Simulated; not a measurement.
**A vibration from a frozen displacement in TlF**

These are results of DFT r2SCAN, scalar-relativistic, plane waves, PAW, not measurements. Settings: plane waves to 500 eV, k-mesh 8×8×8 (Γ-centred), Gaussian smearing 0.05 eV. Spin–orbit coupling is left out, which matters for the heavy elements here. No spin polarisation. Energies are free energies at this smearing, counted from the undisturbed cell; pressure is positive in compression.

Zero of the scan (as given, not relaxed at this level; it stands at 1.5 GPa, and it needn't be the usual structure):

```
CELL_PARAMETERS angstrom
0.00000 2.74750 3.04000
2.59000 0.00000 3.04000
2.59000 2.74750 0.00000
ATOMIC_POSITIONS crystal
Tl 0.00000 0.00000 0.00000
F 0.50000 0.50000 0.50000
```

Every F atom is moved by x along the Cartesian unit vector (0.000, 0.000, 1.000); the cell and all other atoms stay fixed. The cell's volume is 43.27 Å³; the moved atoms weigh 18.998 u together and the others 204.380 u. Some rows repeat others by symmetry and weren't run.

```
  x (Å)  ΔE (meV/cell) total force on the moved atoms along the move (eV/Å) pressure (GPa)
-0.5000         -23.09                                                0.0604          1.9070
-0.4375         -24.45                                               -0.0117          1.7254
-0.3750         -22.20                                               -0.0562          1.6151
-0.3125         -17.88                                               -0.0787          1.5555
-0.2500         -12.73                                               -0.0836          1.5297
-0.1875          -7.72                                               -0.0747          1.5238
-0.1250          -3.61                                               -0.0555          1.5272
-0.0625          -0.93                                               -0.0295          1.5323
 0.0000           0.00                                                0.0000          1.5345
 0.0625          -0.93                                                0.0295          1.5323
 0.1250          -3.61                                                0.0555          1.5272
 0.1875          -7.72                                                0.0747          1.5238
 0.2500         -12.73                                                0.0836          1.5297
 0.3125         -17.88                                                0.0787          1.5555
 0.3750         -22.20                                                0.0562          1.6151
 0.4375         -24.45                                                0.0117          1.7254
 0.5000         -23.09                                               -0.0604          1.9070
```

What frequency belongs to this motion?

The force constant is k = −dF/dx = -0.472 eV/Å², from the parabola through x = -0.0625, 0 and 0.0625. In every cell the moved atoms swing against the rest, so the mass is μ = m₁m₂/(m₁ + m₂) = 17.383 u, and ν̃ = 521.5 cm⁻¹ × √(|k|/μ) = 86i cm⁻¹, at this cell's pressure of 1.5 GPa. To first order in x, and within 1 %, the force on every atom lies along the move and, within each of the two groups, in proportion to the atom's mass, so this is itself a mode at the zone centre of this cell, taken without macroscopic field (the transverse frequency in a polar insulator).

Where does the displacement stop?

The energy turns up again: a parabola through the lowest point and its two neighbours puts the minimum at x ≈ -0.45 Å, 24 meV a cell below the start. A quartic well E = kx²/2 + bx⁴ through that position would be −kx₀²/4 = 23 meV deep. For scale, k_BT is 26 meV at 300 K, but cells are coupled, so the depth doesn't fix a transition temperature; relaxing the other atoms and the cell can only lower the minimum further below this start.

Timing: 9 of the runs behind this (r2SCAN single point; inputs of 2 atoms) took 9.3 to 14 s of wall time each (median 11 s), on one thread of Arm Neoverse V1 or Arm Neoverse V2. Launch command: `dft run input.yaml --threads 1 --pin off --max-ram 2560MiB --backend cpu --events-out ev --progress --plain --runs-dir out`. The hosts were shared with other jobs. The program was a development build.
